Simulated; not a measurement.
**PtS2: equation of state with r2SCAN**

The system is PtS2.

```
CELL_PARAMETERS angstrom
3.54320 0.00000 0.00000
-1.77160 3.06850 0.00000
0.00000 0.00000 5.03880
ATOMIC_POSITIONS crystal
Pt 0.00000 0.00000 0.00000
S 0.66667 0.33333 0.77300
S 0.33333 0.66667 0.22700
```

* Program: an electronic-structure code
* Task: equation of state
* Functional: r2SCAN
* Potentials or basis: built-in PAW
* Cutoff: 500 eV
* Density cutoff: 2000 eV
* k mesh: 9 × 9 × 5
* Occupations: fermi-dirac, width 0.05 eV
* Spin: no spin polarisation

```
Equilibrium volume                        : 19.38 Å³/atom (rough: see the caveat)
Bulk modulus at fixed shape and positions : 135 GPa (rough)
```

Energy against volume, from the lowest point:
| volume (Å³/atom) | energy (meV/atom) |
| --- | --- |
| 17.165 | 135.19 |
| 17.531 | 90.62 |
| 17.896 | 56.15 |
| 18.261 | 30.74 |
| 18.626 | 13.47 |
| 18.992 | 3.47 |
| 19.357 | 0.00 |

All runs of the series together: 32 s on 2 threads of Intel(R) Xeon(R) Processor @ 2.70GHz, with other jobs on the host.

Caveat: the minimum lies near or beyond the end of the volumes run; the cell was scaled at fixed shape and fractional positions, which overstates the stiffness of a crystal with free parameters, most of all of layers and chains; the PAW data sets were made with another functional, which shifts forces and pressure a little. Spin-orbit coupling is left out, which matters for the levels of Pt.
